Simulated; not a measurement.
**Run, LiV₂O₅**

The input, for the program (plane waves, PAW):

```yaml
crystal:
  lattice:
    - [-11.17698114, 0.0, 0.0]
    - [0.0, -4.92392433, 1.7904366]
    - [0.0, 4.92392433, 1.7904366]
  atoms:
    - { symbol: O, position: [0.8731, 0.9536, 0.0464] }
    - { symbol: O, position: [0.1269, 0.0464, 0.9536] }
    - { symbol: O, position: [0.3731, 0.0464, 0.9536] }
    - { symbol: O, position: [0.6269, 0.9536, 0.0464] }
    - { symbol: V, position: [0.599, 0.794, 0.206] }
    - { symbol: V, position: [0.401, 0.206, 0.794] }
    - { symbol: V, position: [0.099, 0.206, 0.794] }
    - { symbol: V, position: [0.901, 0.794, 0.206] }
    - { symbol: O, position: [0.9271, 0.2374, 0.7626] }
    - { symbol: O, position: [0.0729, 0.7626, 0.2374] }
    - { symbol: O, position: [0.4271, 0.7626, 0.2374] }
    - { symbol: O, position: [0.5729, 0.2374, 0.7626] }
    - { symbol: Li, position: [0.25, 0.891, 0.109] }
    - { symbol: Li, position: [0.75, 0.109, 0.891] }
    - { symbol: O, position: [0.75, 0.7145, 0.2855] }
    - { symbol: O, position: [0.25, 0.2855, 0.7145] }
  symmetry: { tolerance: 0.0003 }
kpoints:
  mp_grid: { grid: [3, 8, 8], shift: [0, 0, 0] }
magnetization:
  spin_polarized: false
scf:
  occupations: { method: fermi_dirac, width: 0.0293 }
  lower_state_search: "off"
  max_iter: 200
hamiltonian:
  pseudopotentials: { kind: paw }
  xc: r2scan
basis:
  ecutwfc: 500
  fft_grid_basis: typed
output:
  forces: true
  stress: true
  eigenvalues: true
  bader: true
  populations: true
  elf: true
  write_potential: true
  volumetric_format: npy
  dos:
    e_range: [-12, 8]
    de: 0.05
    projected: { site_lists: { Li: [Li], O: [O], V: [V] } }
checkpoint:
  read: saved_state
```

The saved state is an earlier solution for the same cell, perhaps on another mesh. 

Output (shortened):

```
Pseudopotentials: kind: paw
Pseudopotential: O, paw, valence charge 6, recommended cutoff 500 eV (meta_gga), O.paw
Pseudopotential: V, paw, valence charge 13, recommended cutoff 500 eV (meta_gga), V.paw
Pseudopotential: Li, paw, valence charge 3, recommended cutoff 500 eV (meta_gga), Li.paw
Functional definition: r2SCAN
  exchange = r2scan_x(k0 = k0, k1 = k1, a1 = a1)
  correlation = r2scan_c
Crystal: 16 atoms, lattice volume = 197.072 Å³
Basis set: ecut = 500 eV, 5039 PW (Γ), exchange–correlation on 360×160×160 points (64 copies of the dense FFT grid, shifted against one another)
Bands: 75, of which v1, the nominal top of the filled ones, is band 59 counted from 1 (58 counted from 0)
Symmetry: 8 space group operations
Space group: Cmcm (ITA 63), of the structure as read, at distance tolerance 1.7e-3 Å
k-points: 42 of 192
Initial density: read from a saved state, or passed on in memory by an earlier SCF of this step, an earlier step, the calling program or the single point that the run made first
Functional: x = r2scan, c = r2scan; τ floored in thin density (d = 2e-4 eV/Å³)
SCF iter   1: F=-17778.7690 eV  Δρ=1.47e-3  dr2=8.39e-4  dr2_τ=4.10e-3
SCF iter   2: F=-17778.7688 eV  Δρ=9.86e-4  dr2=2.16e-3  dr2_τ=1.69e-4  recentre
SCF iter   3: F=-17778.7702 eV  Δρ=6.63e-4  dr2=3.77e-4  dr2_τ=2.34e-4
SCF iter   4: F=-17778.7704 eV  Δρ=6.64e-5  dr2=3.74e-6  dr2_τ=1.79e-6
SCF iter   5: F=-17778.7702 eV  Δρ=2.74e-5  dr2=1.21e-6  dr2_τ=1.13e-7
SCF iter   6: F=-17778.7702 eV  Δρ=2.06e-5  dr2=7.38e-7  dr2_τ=1.07e-7
SCF iter   7: F=-17778.7702 eV  Δρ=8.28e-6  dr2=6.71e-8  dr2_τ=2.09e-8
Free energy (F): -17778.7702 eV
Harris-Foulkes:  -17778.7702 eV  (|F-HF|=1.28e-8)
Internal energy: -17778.7502 eV  (E = F + TS)
E sigma→0 (E₀):  -17778.7602 eV
Entropy (-TS):   -0.0200 eV (-1.253 meV/atom)
Fermi energy:    6.8140 eV
--- Per-component energies (eV) ---
  E_band       = -1661.5321
  E_kinetic    = 3149.4945
  E_local      = -11787.3066  (includes V_loc(G=0)·N_el)
  E_nonlocal   = 207.7475
  E_hartree    = 4836.7672
  E_xc         = -1260.2641
  E_vxc        = -1825.4213  (∫ρ·V_xc dr)
  E_paw        = -6117.4442  (= ΣΔE_a)
  E_vpaw       = -1201.2425  (= ΣTr[D̂ρ^β])
  E_aug_tail   = 0.0104  (compensation charges beyond the density's cutoff)
  E_vtau       = 121.6605  (kinetic-family band-sum trace: ∫τ·v_τ [+ j·A + Jᵃ·Aᵃ] dr)
  E_ewald      = -6806.3725
  E_core_change = -1.3825  (= ΣΔE_core)
  E_smearing   = -0.0200  (= −TS)
--- Forces (eV/Å), atoms counted from 1 ---
  atom   1  O     -0.1456     0.4575     0.0000
  atom   2  O      0.1456    -0.4575     0.0000
  atom   3  O     -0.1456    -0.4575     0.0000
  atom   4  O      0.1456     0.4575     0.0000
  atom   5  V     -0.9777    -0.4827     0.0000
  atom   6  V      0.9777     0.4827     0.0000
  atom   7  V     -0.9777     0.4827     0.0000
  atom   8  V      0.9777    -0.4827     0.0000
  atom   9  O      0.2859    -0.1455     0.0000
  atom  10  O     -0.2859     0.1455     0.0000
  atom  11  O      0.2859     0.1455     0.0000
  atom  12  O     -0.2859    -0.1455     0.0000
  atom  13  Li     0.0000    -0.2109     0.0000
  atom  14  Li     0.0000     0.2109     0.0000
  atom  15  O      0.0000    -0.2487     0.0000
  atom  16  O      0.0000     0.2487     0.0000
--- Stress (GPa, compression-positive) ---
        0.6960       0.0000       0.0000
        0.0000      -2.8225       0.0000
        0.0000       0.0000       0.8959
  P = ⅓ Tr σ = -0.4102 GPa (-4.102 kbar)
--- Bader charges: 16 sites ---
  site symbol  charge [e]  shift [e]
     0      O     -0.8696     0.0050
     1      O     -0.8696     0.0050
     2      O     -0.8696     0.0050
     3      O     -0.8696     0.0050
     4      V      2.1971     0.0073
     5      V      2.1971     0.0073
     6      V      2.1971     0.0073
     7      V      2.1971     0.0073
     8      O     -1.1871     0.0015
     9      O     -1.1871     0.0015
    10      O     -1.1871     0.0015
    11      O     -1.1871     0.0015
    12     Li      0.9167     0.0006
    13     Li      0.9167     0.0006
    14      O     -1.1975     0.0020
    15      O     -1.1975     0.0020
```

Origin: a database entry at a rescaled volume. Caveats: no spin polarisation, so a magnetic state may lie lower.

The run behind this (16 atoms in its input) took 4.5 min of wall time on one thread (processor not recorded). The program was a development build.
